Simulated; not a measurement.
TaF3:

```
Ta F
1.0
     3.90120    0.00000    0.00000
     0.00000    3.90120    0.00000
     0.00000    0.00000    3.90120
Ta F
1 3
Direct
  0.00000 0.00000 0.00000
  0.00000 0.00000 0.50000
  0.00000 0.50000 0.00000
  0.50000 0.00000 0.00000
```

Base run:

- Program: an electronic-structure code
- Functional: PBEsol
- Potentials or basis: built-in PAW
- Cutoff: 420 eV
- Density cutoff: 1680 eV
- k mesh: 7 × 7 × 7
- Occupations: fermi-dirac, width 0.05 eV
- Spin: no spin polarisation

Its results: band gap on the k mesh none (metal or under the smearing width); pressure 20.6 GPa.

Question: After a change of settings the same cell gave: band gap on the k mesh none (metal or under the smearing width); pressure 21.6 GPa. Which change was it?
A. functional from PBEsol to PBE; occupations from fermi-dirac, width 0.05 eV to gaussian, width 0.013 eV
B. functional from PBEsol to RPBE
C. hubbard terms from none to Ta d U = 2 eV; hubbard projectors from none to ortho-atomic (the default)

Answer: C.

Caveats: the PAW data sets come from PBE, with cores solved anew for the run's functional, which leaves a small shift of forces and pressure; so large a pressure means that the cell lies far from this level's equilibrium, or that cutoff or potentials fall short (some runs); U without spin polarisation on a metal has little footing (some runs).

Not every run made on this cell is shown here.

Run times: 14 timed runs behind this (inputs of 4 atoms) needed 1 to 51 s of wall time each (median 1.4 s), on 1 to 2 threads of various AMD EPYC and Intel Xeon processors, plus one NVIDIA H100 GPU for 2 of the runs. The hosts were shared with other jobs. The program was a development build.
